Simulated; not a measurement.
# Gradients around a point defect in HfO2 with indium replacing Hf

Defect: indium replacing Hf, cell charge -1, 24 atoms; a supercell of HfO2 (fluorite type, Fm-3m) built from a COD entry, with all atoms left at the host's positions.

```cif
data_Hf7InO16
_symmetry_space_group_name_H-M 'Fm-3m'
_symmetry_Int_Tables_number 225
_cell_length_a 10.2300
_cell_length_b 10.2300
_cell_length_c 10.2300
_cell_angle_alpha 90.000
_cell_angle_beta 90.000
_cell_angle_gamma 90.000
loop_
_atom_site_label
_atom_site_type_symbol
_atom_site_symmetry_multiplicity
_atom_site_Wyckoff_symbol
_atom_site_fract_x
_atom_site_fract_y
_atom_site_fract_z
In In 4 a 0.0000 0.0000 0.0000
Hf2 Hf 24 d 0.2500 0.2500 0.0000
Hf8 Hf 4 b 0.5000 0.5000 0.5000
O9 O 32 f 0.1250 0.1250 0.1250
O12 O 32 f 0.6250 0.3750 0.3750
```

One atom of each set is listed; the run and its k-mesh use a cell of 24 atoms with edges of 7.23, 7.23, 7.23 Å.

Level of theory: DFT, PBE, plane waves and PAW, scalar-relativistic, 420 eV cutoff, Γ-centred 3×3×3 k-points, Fermi–Dirac smearing 0.01 eV, cell charge -1.

V_zz is the principal component of the electric field gradient with the largest magnitude, η = (V_xx − V_yy)/V_zz and C_Q = eQV_zz/h.

Moments used: Q(115In) = 772.0 mb; Q(17O) = -25.58 mb; Q(177Hf) = 3365 mb.

Task: List the sites by distance from the defect with their parameters.

Result: The run is not spin-polarised.

```csv
site,atoms alike,distance (Å),to the next image (Å),V_zz (10²¹ V/m²),η,C_Q (MHz)
In,1,0.00,7.23,0.00,–,0
O9,8,2.21,5.57,0.23,0.00,-0.144
Hf2,6,3.62,3.62,-4.44,0.87,-361
O12,8,4.24,4.24,0.12,0.00,-0.076
Hf8,1,5.12,5.12,0.00,–,0
```

In the pure host every site is cubic and has no gradient, so all of these come from the defect and its images.

The impurity has 8 O at 2.21 Å.

The defect repeats with the cell of 24 atoms, so it feels its images. Hf2, O12 and Hf8 lie about as near to a second image as to the first, so V_zz and η there (zeros too) aren't those beside a lone defect. This high-symmetry form of HfO2 is unstable when cold, to shifts of the oxygen columns, towards the tetragonal form. The symmetry of the cell holds that distortion back, wholly or in part, and it would change the field gradients, the more the larger the distortion. A uniform background compensates the cell's charge. Without spin–orbit coupling the gradients at and beside Hf can be off by some per cent, at some sites by more. The neighbours have not yet relaxed around the defect (largest force 1.2 eV/Å), and relaxing can change the values around it severalfold. Where η is near 1 the sign of V_zz means little.

The run took 30 s of wall time (30 s of CPU time) and 0.76 GiB at its peak, on 1 thread of Arm Neoverse V1 (aarch64; 8 cores open to the job, memory cap 3.0 GiB, no GPU), a shared host with a load of 0.3 a core.
